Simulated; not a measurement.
CuPd (Skaergaardite):

```xyz
2
Lattice="2.9880 0.0000 0.0000 0.0000 2.9880 0.0000 0.0000 0.0000 2.9880" Properties=species:S:1:pos:R:3 pbc="T T T"
Pd    1.4940    1.4940    1.4940
Cu    0.0000    0.0000    0.0000
```

| Quantity | Value |
| --- | --- |
| Program | unnamed code |
| Task | relaxation of cell and atoms |
| Functional | PBE |
| Potentials or basis | built-in PAW |
| Cutoff | 420 eV (not typed: the program's choice for these potentials) |
| k mesh | 9 × 9 × 9 |
| Occupations | fermi-dirac, width 0.05 eV |
| Spin | no spin polarisation |

At the start: volume 13.34 Å³/atom.

Question: Where does the relaxation end?

Answer: It ends after 4 steps and the volume is 13.70 Å³/atom (+2.7 %); space group Pm-3m (No. 221, to 0.05 Å).

The path:
```tsv
step	energy change (eV)	largest force (eV/Å)	volume (Å³)
1	0.0000	0.0000	26.68
2	-0.0094	0.0000	27.37
3	-0.0094	0.0000	27.41
4	-0.0098	0.0000	27.41
```

Final structure:
```
Pd Cu
1.0
     3.01503    0.00000    0.00000
     0.00000    3.01503    0.00000
     0.00000    0.00000    3.01503
Pd Cu
1 1
Direct
  0.50000 0.50000 0.50000
  0.00000 0.00000 0.00000
```

Caveat: the plane-wave basis is chosen anew once the cell has moved, so the energies of steps on either side of that aren't comparable.

Timing: the PBE cell relaxation behind this (2 atoms in its input) needed 3.4 s (wall time) on 2 threads of Intel Xeon Platinum 8259CL (Skylake/Cascade Lake), with a peak memory of 0.39 GiB. The command was `dft run input.yaml --threads 2 --pin off --max-ram 5632MiB --backend cpu --events-out ev --progress --plain --runs-dir out`. The host was shared with other jobs. The program was a development build.
